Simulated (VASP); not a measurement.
# Cu2O (Pn-3m) in VASP: further runs, part 2 of 2

VASP 6.6.1.

## (3) Single point, PBE (a relaxed cell with its volume scaled by 0.91)

INCAR

```
PREC     = Accurate       # precision mode
ENCUT    = 520            # plane-wave cutoff, eV
EDIFF    = 1E-7           # SCF threshold, eV
ISMEAR   = 0              # smearing method
SIGMA    = 0.02           # smearing width, eV
LREAL    = False          # projectors in reciprocal space
LASPH    = True           # aspherical terms in the spheres
NELM     = 60             # most SCF steps
ALGO     = Normal         # electronic algorithm
ISIF     = 2              # what is computed and relaxed
LWAVE    = False          # write WAVECAR
LCHARG   = False          # write CHGCAR
GGA      = PE             # functional
KPAR     = 8
```

KPOINTS

```
Automatic mesh
0
Gamma
  8 8 8
```

POSCAR

```
Cu2O                                    
1.0
    4.1923891727      0.0000000000      0.0000000000
    0.0000000000      4.1923891727      0.0000000000
    0.0000000000      0.0000000000      4.1923891727
  Cu              O             
     4     2
Direct
     0.2500000000000000    0.2500000000000000    0.2500000000000000
     0.2500000000000000    0.7500000000000000    0.7500000000000000
     0.7500000000000000    0.7500000000000000    0.2500000000000000
     0.7500000000000000    0.2500000000000000    0.7500000000000000
     0.0000000000000000    0.0000000000000000    0.0000000000000000
     0.5000000000000000    0.5000000000000000    0.5000000000000000
```

Potentials or basis: VASP PAW PBE potentials, release 64 (Cu, O).

The run is started by

```bash
$ cat potpaw_PBE.64/Cu/POTCAR potpaw_PBE.64/O/POTCAR > POTCAR
$ mpirun -np 8 vasp_std > vasp.out
```

OUTCAR:

```text
PREC = Accurate
   ENCUT = 520
   EDIFF = 1E-7
   ISMEAR = 0
   LREAL = False
   LASPH = True
   NELM = 60
   ISIF = 2
   GGA = PE

 ion  position               nearest neighbor table
   1  0.250  0.250  0.250-   5 1.82   6 1.82
   2  0.250  0.750  0.750-   5 1.82   6 1.82
   3  0.750  0.750  0.250-   5 1.82   6 1.82
   4  0.750  0.250  0.750-   5 1.82   6 1.82
   5  0.000  0.000  0.000-   1 1.82   2 1.82   3 1.82   4 1.82
   6  0.500  0.500  0.500-   1 1.82   2 1.82   3 1.82   4 1.82
[... 1074 lines left out ...]
  -------------------------------------------------------------------------------------
  Total        5.0419120      5.0419120      5.0419120     -0.0000000     -0.0000000      0.0000000
  in kB      109.6278936    109.6278936    109.6278936     -0.0000000     -0.0000000      0.0000000
  external PRESSURE =     109.6278936 kB  Pullay stress =       0.0000000 kB

 VOLUME and BASIS-vectors are now :
 -----------------------------------------------------------------------------
  energy-cutoff  :      520.00
  volume of cell :       73.69
      direct lattice vectors                 reciprocal lattice vectors
     4.192389173  0.000000000  0.000000000     0.238527474  0.000000000  0.000000000
     0.000000000  4.192389173  0.000000000     0.000000000  0.238527474  0.000000000
     0.000000000  0.000000000  4.192389173     0.000000000  0.000000000  0.238527474

 POSITION                                       TOTAL-FORCE (eV/Angst)
 -----------------------------------------------------------------------------------
      1.04810      1.04810      1.04810        -0.000000     -0.000000     -0.000000
      1.04810      3.14429      3.14429         0.000000     -0.000000     -0.000000
      3.14429      3.14429      1.04810        -0.000000      0.000000     -0.000000
      3.14429      1.04810      3.14429        -0.000000     -0.000000      0.000000
      0.00000      0.00000      0.00000         0.000000      0.000000     -0.000000
      2.09619      2.09619      2.09619         0.000000      0.000000     -0.000000
 -----------------------------------------------------------------------------------
    total drift:                               -0.000000      0.000000      0.000000

  FREE ENERGIE OF THE ION-ELECTRON SYSTEM (eV)
  ---------------------------------------------------
  free  energy   TOTEN  =       -27.0850685422 eV

  energy  without entropy=      -27.0850685422  energy(sigma->0) =      -27.08506854
```

It took 26 s on 8 MPI ranks of Intel Xeon Platinum 8175M at 2.50GHz (Skylake/Cascade Lake), shared host; peak memory 0.22 GiB.

What came out:

- Free energy: -27.0851 eV
- Pressure: 11.0 GPa
- Band gap on the k mesh: 0.65 eV, direct

A k mesh can miss the band edges.

## (4) Single point, PBE (a relaxed cell with its volume scaled by 1.09)

INCAR is that of step 3.

KPOINTS is that of step 3.

Edit POSCAR of step 3 so:

```diff
@@ -2,5 +2,5 @@
 1.0
-    4.1923891727      0.0000000000      0.0000000000
-    0.0000000000      4.1923891727      0.0000000000
-    0.0000000000      0.0000000000      4.1923891727
+    4.4523567896      0.0000000000      0.0000000000
+    0.0000000000      4.4523567896      0.0000000000
+    0.0000000000      0.0000000000      4.4523567896
   Cu              O
```

Potentials or basis: VASP PAW PBE potentials, release 64 (Cu, O).

The run is started by

```bash
$ cat potpaw_PBE.64/Cu/POTCAR potpaw_PBE.64/O/POTCAR > POTCAR
$ mpirun -np 8 vasp_std > vasp.out
```

OUTCAR:

```text
PREC = Accurate
   ENCUT = 520
   EDIFF = 1E-7
   ISMEAR = 0
   LREAL = False
   LASPH = True
   NELM = 60
   ISIF = 2
   GGA = PE

 ion  position               nearest neighbor table
   1  0.250  0.250  0.250-   5 1.93   6 1.93
   2  0.250  0.750  0.750-   5 1.93   6 1.93
   3  0.750  0.750  0.250-   5 1.93   6 1.93
   4  0.750  0.250  0.750-   5 1.93   6 1.93
   5  0.000  0.000  0.000-   1 1.93   2 1.93   3 1.93   4 1.93
   6  0.500  0.500  0.500-   1 1.93   2 1.93   3 1.93   4 1.93

  LATTYP: Found a simple cubic cell.
 ALAT       =     4.4523567896

  Lattice vectors:

 A1 = (   4.4523567896,   0.0000000000,   0.0000000000)
 A2 = (   0.0000000000,   4.4523567896,   0.0000000000)
 A3 = (   0.0000000000,   0.0000000000,   4.4523567896)

Analysis of symmetry for initial positions (statically):
=====================================================================
 Subroutine PRICEL returns:
 Original cell was already a primitive cell.

 Routine SETGRP: Setting up the symmetry group for a
 simple cubic supercell.

[... 179 lines left out ...]

 val. band max:        3.3842093288   @ k =   0.0000   0.0000   0.0000
 cond. band min:       3.6655480540   @ k =   0.0000   0.0000   0.0000
 fundamental gap:      0.2813387252
 Fermi energy:         3.4960885277

 k-point     1 :       0.0000    0.0000    0.0000
  band No.  band energies     occupation
      1     -15.7496      2.00000
      2     -15.2326      2.00000
      3      -2.7889      2.00000
      4      -2.7889      2.00000
      5      -2.7889      2.00000
      6      -0.7169      2.00000
[... 853 lines left out ...]
     32       7.0768      0.00000
     33       9.0167      0.00000

 [... further k-points ...]

------------------------ aborting loop because EDIFF is reached ----------------------------------------

  FORCE on cell =-STRESS in cart. coord.  units (eV):
  Direction    XX          YY          ZZ          XY          YZ          ZX
  --------------------------------------------------------------------------------------
  -------------------------------------------------------------------------------------
  Total       -4.7741521     -4.7741521     -4.7741521     -0.0000000      0.0000000      0.0000000
  in kB      -86.6636457    -86.6636457    -86.6636457     -0.0000000      0.0000000      0.0000000
  external PRESSURE =     -86.6636457 kB  Pullay stress =       0.0000000 kB

 VOLUME and BASIS-vectors are now :
 -----------------------------------------------------------------------------
  energy-cutoff  :      520.00
  volume of cell :       88.26
      direct lattice vectors                 reciprocal lattice vectors
     4.452356790  0.000000000  0.000000000     0.224600149  0.000000000  0.000000000
     0.000000000  4.452356790  0.000000000     0.000000000  0.224600149  0.000000000
     0.000000000  0.000000000  4.452356790     0.000000000  0.000000000  0.224600149

 POSITION                                       TOTAL-FORCE (eV/Angst)
 -----------------------------------------------------------------------------------
      1.11309      1.11309      1.11309         0.000000     -0.000000      0.000000
      1.11309      3.33927      3.33927        -0.000000     -0.000000      0.000000
      3.33927      3.33927      1.11309        -0.000000      0.000000     -0.000000
      3.33927      1.11309      3.33927         0.000000      0.000000     -0.000000
      0.00000      0.00000      0.00000         0.000000     -0.000000      0.000000
      2.22618      2.22618      2.22618         0.000000     -0.000000      0.000000
 -----------------------------------------------------------------------------------
    total drift:                                0.000000      0.000000      0.000000

  FREE ENERGIE OF THE ION-ELECTRON SYSTEM (eV)
  ---------------------------------------------------
  free  energy   TOTEN  =       -27.0489816741 eV

  energy  without entropy=      -27.0489816741  energy(sigma->0) =      -27.04898167
```

Run time: 38 s. Hardware: 8 MPI ranks of Intel Xeon Platinum 8175M at 2.50GHz (Skylake/Cascade Lake), shared host; peak memory 0.26 GiB.

Results:

| Item | Value |
| --- | --- |
| Free energy | -27.0490 eV |
| Pressure | -8.7 GPa |
| Band gap on the k mesh | 0.28 eV, direct |

A k mesh can miss the band edges.

## (5) Overview

| cell | gap on the mesh (eV) | pressure (GPa) |
| --- | --- | --- |
| a relaxed cell with its volume scaled by 1.06 | 0.33 | -6.7 |
| a relaxed cell with its volume scaled by 0.91 | 0.65 | 11.0 |
| a relaxed cell with its volume scaled by 1.09 | 0.28 | -8.7 |

Alike in all rows: task single point; level PBE; potentials or basis VASP PAW PBE potentials, release 64 (Cu, O); no spin polarisation; k mesh 8 × 8 × 8; cutoff (eV) 520; smearing gaussian 0.02 eV.

Total energies depend on the potentials used, so only differences within one code and one set of settings carry meaning.
